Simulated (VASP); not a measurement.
# SiGe (F-43m) in VASP: reference runs, part 2 of 2

VASP 6.6.1.

## 4. Equation of state, PBE, 20.01 Å³/atom (volume scaled by 0.94)

Input file INCAR:

```
  PREC = Accurate
  ENCUT = 520
  EDIFF = 1E-7
  ISMEAR = -1
  SIGMA = 0.05
  LREAL = False
  LASPH = True
  NELM = 100
  ALGO = Normal
  ISIF = 2
  LWAVE = False
  LCHARG = False
  GGA = PE
  NBANDS = 16
```

Input file KPOINTS:

```
regular mesh
0
Gamma
  8 8 8
```

Input file POSCAR:

```
SiGe
1.0
    0.0000000000      2.7148858328      2.7148858328
    2.7148858328      0.0000000000      2.7148858328
    2.7148858328      2.7148858328      0.0000000000
Ge Si
1 1
Direct
    0.2500000000      0.2500000000      0.2500000000
    0.0000000000      0.0000000000      0.0000000000
```

Potentials or basis: VASP PAW PBE potentials, release 64 (Ge_d, Si).

Started as:

```
$ cat potpaw_PBE.64/Ge_d/POTCAR potpaw_PBE.64/Si/POTCAR > POTCAR
$ mpirun -np 1 vasp_std > vasp.out
```

OUTCAR:

```text
PREC = Accurate
   ENCUT = 520
   EDIFF = 1E-7
   ISMEAR = -1
   LREAL = False
   LASPH = True
   NELM = 100
   ISIF = 2
   GGA = PE

 ion  position               nearest neighbor table
   1  0.250  0.250  0.250-   2 2.35   2 2.35   2 2.35   2 2.35
   2  0.000  0.000  0.000-   1 2.35   1 2.35   1 2.35   1 2.35

  LATTYP: Found a face centered cubic cell.
 ALAT       =     5.4297716656

  Lattice vectors:

 A1 = (   0.0000000000,   2.7148858328,   2.7148858328)
 A2 = (   2.7148858328,   0.0000000000,   2.7148858328)
 A3 = (   2.7148858328,   2.7148858328,   0.0000000000)

Analysis of symmetry for initial positions (statically):
=====================================================================
 Subroutine PRICEL returns:
 Original cell was already a primitive cell.

 Routine SETGRP: Setting up the symmetry group for a
 face centered cubic supercell.

 Subroutine GETGRP returns: Found 24 space group operations
 (whereof 24 operations were pure point group operations)
 out of a pool of 48 trial point group operations.

The static configuration has the point symmetry T_d .

Analysis of symmetry for dynamics (positions and initial velocities):
=====================================================================
 Subroutine PRICEL returns:
 Original cell was already a primitive cell.

 Routine SETGRP: Setting up the symmetry group for a
 face centered cubic supercell.

 Subroutine GETGRP returns: Found 24 space group operations
 (whereof 24 operations were pure point group operations)
 out of a pool of 48 trial point group operations.

The dynamic configuration has the point symmetry T_d .

 Subroutine INISYM returns: Found 24 space group operations
 (whereof 24 operations are pure point group operations),
 and found     1 'primitive' translations

[... 115 lines left out ...]
   IALGO  =     38    algorithm
   IMIX   =      4    mixing-type and parameters
     AMIX     =   0.40;   BMIX     =  1.00
     AMIX_MAG =   1.60;   BMIX_MAG =  1.00
  volume/ion in A,a.u.               =      20.01       135.04
  Fermi-wavevector in a.u.,A,eV,Ry     =   1.254308  2.370298 21.405881  1.573288
  Thomas-Fermi vector in A             =   2.388119
   LORBIT       =      0    0 simple, 1 ext, 2 COOP (PROOUT), +10 PAW based schemes
   GGA     = PE    functional components
   LHFCALC =     F    Hartree Fock is set to
   AEXX    =    0.0000 exact exchange contribution
   IVDW    =     0    specifies the selected vdW correction
   LEPSILON=     F    determine dielectric tensor
   LRPA    =     F    only Hartree local field effects (RPA)
 non-spin polarized calculation
  energy-cutoff  :      520.00
  volume of cell :       40.02
 maximum number of plane-waves:      1090
 NGX is ok and might be reduce to    30
   NGX = 15   NGY = 15   NGZ = 15

 number of electron      17.9999996 magnetization

 Free energy of the ion-electron system (eV)
  ---------------------------------------------------
  ext. energy  EPLUGINS =         0.00000000
  ---------------------------------------------------
  free energy    TOTEN  =        -9.79622924 eV

  energy without entropy =       -9.79614863  energy(sigma->0) =       -9.79618894

 E-fermi :   6.2602     XC(G=0):  -9.9681

 val. band max:        6.0361729053   @ k =   0.0000   0.0000   0.0000
 cond. band min:       6.5350403162   @ k =   0.5000   0.5000   0.0000
 fundamental gap:      0.4988674109
 Fermi energy:         6.2601964567

 k-point     1 :       0.0000    0.0000    0.0000
  band No.  band energies     occupation
      1     -18.3542      2.00000
      2     -18.3542      2.00000
      3     -18.3542      2.00000
      4     -18.3189      2.00000
      5     -18.3189      2.00000
      6      -6.8292      2.00000
[... 528 lines left out ...]
      3     -18.3389      2.00000
      4     -18.3219      2.00000
      5     -18.3156      2.00000
      6      -2.8595      2.00000
[... 8 lines left out ...]
     15      17.8368      0.00000
     16      18.9807      0.00000

------------------------ aborting loop because EDIFF is reached ----------------------------------------

  FORCE on cell =-STRESS in cart. coord.  units (eV):
  Direction    XX          YY          ZZ          XY          YZ          ZX
  --------------------------------------------------------------------------------------
  -------------------------------------------------------------------------------------
  Total        2.0548194      2.0548194      2.0548194     -0.0000000      0.0000000      0.0000000
  in kB       82.2620497     82.2620497     82.2620497     -0.0000000      0.0000000      0.0000000
  external PRESSURE =      82.2620497 kB  Pullay stress =       0.0000000 kB

 VOLUME and BASIS-vectors are now :
 -----------------------------------------------------------------------------
  energy-cutoff  :      520.00
  volume of cell :       40.02
      direct lattice vectors                 reciprocal lattice vectors
     0.000000000  2.714885833  2.714885833    -0.184169807  0.184169807  0.184169807
     2.714885833  0.000000000  2.714885833     0.184169807 -0.184169807  0.184169807
     2.714885833  2.714885833  0.000000000     0.184169807  0.184169807 -0.184169807

 POSITION                                       TOTAL-FORCE (eV/Angst)
 -----------------------------------------------------------------------------------
      1.35744      1.35744      1.35744        -0.000000     -0.000000     -0.000000
      0.00000      0.00000      0.00000         0.000000      0.000000      0.000000
 -----------------------------------------------------------------------------------
    total drift:                               -0.000001     -0.000001     -0.000001

  FREE ENERGIE OF THE ION-ELECTRON SYSTEM (eV)
  ---------------------------------------------------
  free  energy   TOTEN  =        -9.7962292369 eV

  energy  without entropy=       -9.7961486343  energy(sigma->0) =       -9.79618894
```

OSZICAR:

```text
N       E                     dE             d eps       ncg     rms          rms(c)
DAV:   1     0.961543380173E+02    0.96154E+02   -0.90162E+03  1024   0.242E+03
DAV:   2     0.183789168582E+01   -0.94316E+02   -0.90527E+02  1080   0.474E+02
DAV:   3    -0.967301065291E+01   -0.11511E+02   -0.11482E+02  1160   0.916E+01
DAV:   4    -0.994606759928E+01   -0.27306E+00   -0.27302E+00  1128   0.147E+01
DAV:   5    -0.995176753770E+01   -0.56999E-02   -0.56999E-02  1176   0.246E+00    0.435E+00
DAV:   6    -0.984476480652E+01    0.10700E+00   -0.41945E-02  1144   0.149E+00    0.263E+00
DAV:   7    -0.979467609527E+01    0.50089E-01   -0.82670E-02  1136   0.195E+00    0.173E-01
DAV:   8    -0.979582552672E+01   -0.11494E-02   -0.51312E-03  1088   0.544E-01    0.810E-02
DAV:   9    -0.979621184661E+01   -0.38632E-03   -0.44534E-04  1120   0.204E-01    0.504E-02
DAV:  10    -0.979622461241E+01   -0.12766E-04   -0.16634E-05  1144   0.299E-02    0.271E-02
DAV:  11    -0.979622918643E+01   -0.45740E-05   -0.12974E-05  1128   0.572E-02    0.338E-03
DAV:  12    -0.979622923691E+01   -0.50479E-07   -0.70712E-07  1232   0.147E-02
   1 F= -.97962292E+01 E0= -.97961889E+01  d E =-.806026E-04
```

It took 12 s on 1 thread of AMD EPYC 9R45 (Zen 5), shared host; peak memory 0.14 GiB.

Results:

- Free energy: -9.7962 eV
- Pressure: 8.2 GPa
- Band gap on the k mesh: 0.50 eV, indirect (least direct gap 2.32 eV)

## 5. Equation of state, PBE, 20.44 Å³/atom (volume scaled by 0.96)

Input file INCAR:

```
  PREC = Accurate
  ENCUT = 520
  EDIFF = 1E-7
  ISMEAR = -1
  SIGMA = 0.05
  LREAL = F
  LASPH = T
  NELM = 60
  ALGO = Normal
  ISIF = 2
  LWAVE = F
  LCHARG = F
  GGA = PE
  NBANDS = 16
```

KPOINTS is that of step 4.

Input file POSCAR:

```
SiGe
1.0
    0.0000000000      2.7340053770      2.7340053770
    2.7340053770      0.0000000000      2.7340053770
    2.7340053770      2.7340053770      0.0000000000
Ge Si
1 1
Direct
    0.2500000000      0.2500000000      0.2500000000
    0.0000000000      0.0000000000      0.0000000000
```

Started as:

```
$ cat potpaw_PBE.64/Ge_d/POTCAR potpaw_PBE.64/Si/POTCAR > POTCAR
$ mpirun -np 1 vasp_std > vasp.out
```

It took 11 s on 1 thread of AMD EPYC 9R45 (Zen 5), shared host; peak memory 0.14 GiB.

The run converged. Its results:

* Free energy: -9.8344 eV
* Pressure: 6.0 GPa
* Band gap on the k mesh: 0.54 eV, indirect (least direct gap 2.09 eV)

## 6. Equation of state, PBE, 20.86 Å³/atom (volume scaled by 0.98)

Input file INCAR:

```
SYSTEM = SiGe
  PREC = Accurate
  ENCUT = 520
  EDIFF = 1E-7
  ISMEAR = -1
  SIGMA = 0.05
  LREAL = .False.
  LASPH = .True.
  NELM = 60
  ALGO = Normal
  ISIF = 2
  LWAVE = .False.
  LCHARG = .False.
  GGA = PE
  NBANDS = 16
```

Input file KPOINTS:

```
regular mesh
0
Gamma
  8 8 8
  0 0 0
```

Input file POSCAR:

```
SiGe
1.0
    0.0000000000      2.7528611824      2.7528611824
    2.7528611824      0.0000000000      2.7528611824
    2.7528611824      2.7528611824      0.0000000000
Ge Si
1 1
Direct
    0.2500000000      0.2500000000      0.2500000000
    0.0000000000      0.0000000000      0.0000000000
```

Potentials or basis: VASP PAW PBE potentials, release 64 (Ge_d, Si).

Started as:

```
$ cat potpaw_PBE.64/Ge_d/POTCAR potpaw_PBE.64/Si/POTCAR > POTCAR
$ mpirun -np 1 vasp_std > vasp.out
```

Run time: 11 s. Hardware: 1 thread of AMD EPYC 9R45 (Zen 5), shared host; peak memory 0.14 GiB.

It converged, with:

- Free energy: -9.8615 eV
- Pressure: 4.1 GPa
- Band gap on the k mesh: 0.57 eV, indirect (least direct gap 1.87 eV)

## 7. Equation of state, PBE, 21.71 Å³/atom (volume scaled by 1.02)

Input file INCAR:

```
SYSTEM = SiGe
ALGO = Normal
EDIFF = 1E-7
ENCUT = 520
GGA = PE
ISIF = 2
ISMEAR = -1
LASPH = .TRUE.
LCHARG = .FALSE.
LREAL = .FALSE.
LWAVE = .FALSE.
NBANDS = 16
NELM = 60
PREC = Accurate
SIGMA = 0.05
```

Input file KPOINTS:

```
k-points
0
G
  8 8 8
  0 0 0
```

Input file POSCAR:

```
SiGe
1.0
    0.0000000000      2.7898167489      2.7898167489
    2.7898167489      0.0000000000      2.7898167489
    2.7898167489      2.7898167489      0.0000000000
Ge Si
1 1
Direct
    0.2500000000      0.2500000000      0.2500000000
    0.0000000000      0.0000000000      0.0000000000
```

Started as:

```
$ cat potpaw_PBE.64/Ge_d/POTCAR potpaw_PBE.64/Si/POTCAR > POTCAR
$ mpirun -np 1 vasp_std > vasp.out
```

Run time: 11 s. Hardware: 1 thread of AMD EPYC 9R45 (Zen 5), shared host; peak memory 0.13 GiB.

It converged, with:

* Free energy: -9.8866 eV
* Pressure: 0.7 GPa
* Band gap on the k mesh: 0.63 eV, indirect (least direct gap 1.46 eV)

## 8. Equation of state, PBE, 22.14 Å³/atom (volume scaled by 1.04)

Input file INCAR:

```
PREC     = Accurate       # precision mode
ENCUT    = 520            # plane-wave cutoff, eV
EDIFF    = 1E-7           # SCF threshold, eV
ISMEAR   = -1             # smearing method
SIGMA    = 0.05           # smearing width, eV
LREAL    = False          # projectors in reciprocal space
LASPH    = True           # aspherical terms in the spheres
NELM     = 100            # most SCF steps
ALGO     = Normal         # electronic algorithm
ISIF     = 2              # what is computed and relaxed
LWAVE    = False          # write WAVECAR
LCHARG   = False          # write CHGCAR
GGA      = PE             # functional
NBANDS   = 16             # bands
```

Input file KPOINTS:

```
Automatic mesh
0
Gamma
  8 8 8
```

Input file POSCAR:

```
SiGe
1.0
    0.0000000000      2.8079329497      2.8079329497
    2.8079329497      0.0000000000      2.8079329497
    2.8079329497      2.8079329497      0.0000000000
Ge Si
1 1
Direct
    0.2500000000      0.2500000000      0.2500000000
    0.0000000000      0.0000000000      0.0000000000
```

Started as:

```
$ cat potpaw_PBE.64/Ge_d/POTCAR potpaw_PBE.64/Si/POTCAR > POTCAR
$ mpirun -np 1 vasp_std > vasp.out
```

Run time: 14 s. Hardware: 1 thread of AMD EPYC 9R45 (Zen 5), shared host; peak memory 0.14 GiB.

Results (log left out):

* Free energy: -9.8865 eV
* Pressure: -0.8 GPa
* Band gap on the k mesh: 0.66 eV, indirect (least direct gap 1.26 eV)

## 9. Equation of state, PBE, 22.56 Å³/atom (volume scaled by 1.06)

Input file INCAR:

```
  PREC = Accurate
  ENCUT = 520
  EDIFF = 1E-7
  ISMEAR = -1
  SIGMA = 0.05
  LREAL = F
  LASPH = T
  NELM = 80
  ALGO = Normal
  ISIF = 2
  LWAVE = F
  LCHARG = F
  GGA = PE
  NBANDS = 16
```

KPOINTS is that of step 8.

Input file POSCAR:

```
SiGe
1.0
    0.0000000000      2.8258183552      2.8258183552
    2.8258183552      0.0000000000      2.8258183552
    2.8258183552      2.8258183552      0.0000000000
Ge Si
1 1
Direct
    0.2500000000      0.2500000000      0.2500000000
    0.0000000000      0.0000000000      0.0000000000
```

Potentials or basis: VASP PAW PBE potentials, release 64 (Ge_d, Si).

Started as:

```
$ cat potpaw_PBE.64/Ge_d/POTCAR potpaw_PBE.64/Si/POTCAR > POTCAR
$ mpirun -np 1 vasp_std > vasp.out
```

Wall time 12 s (1 thread of AMD EPYC 9R45 (Zen 5), shared host); peak memory 0.14 GiB.

It converged, with:

```
Free energy            : -9.8792 eV
Pressure               : -2.0 GPa
Band gap on the k mesh : 0.68 eV, indirect (least direct gap 1.07 eV)
```

## 10. Equation of state, PBE

Potentials or basis: VASP PAW PBE potentials, release 64 (Ge_d, Si).

This step only gathers the single runs of the series.

Results:

```yaml
Equilibrium_volume: 21.92 Å³/atom
Bulk_modulus: 74 GPa
Pressure_derivative_of_the_bulk_modulus: 4.5
```

Energy against volume, from the lowest point:
| volume (Å³/atom) | energy (meV/atom) |
| --- | --- |
| 20.010 | 45.17 |
| 20.436 | 26.07 |
| 20.862 | 12.55 |
| 21.288 | 4.03 |
| 21.713 | 0.00 |
| 22.139 | 0.02 |
| 22.565 | 3.67 |

## 11. Overview

| task | cell | gap on the mesh (eV) | pressure (GPa) |
| --- | --- | --- | --- |
| single point | as given | 0.60 | 2.3 |
| single point | atoms moved at random, drawn with an rms of 0.05 Å | none | 2.6 |
| equation of state | as given | - | - |

Alike in all rows: level PBE; potentials or basis VASP PAW PBE potentials, release 64 (Ge_d, Si); no spin polarisation; k mesh 8 × 8 × 8; cutoff (eV) 520; smearing fermi-dirac 0.05 eV.

Total energies depend on the potentials used, so only differences within one code and one set of settings carry meaning.
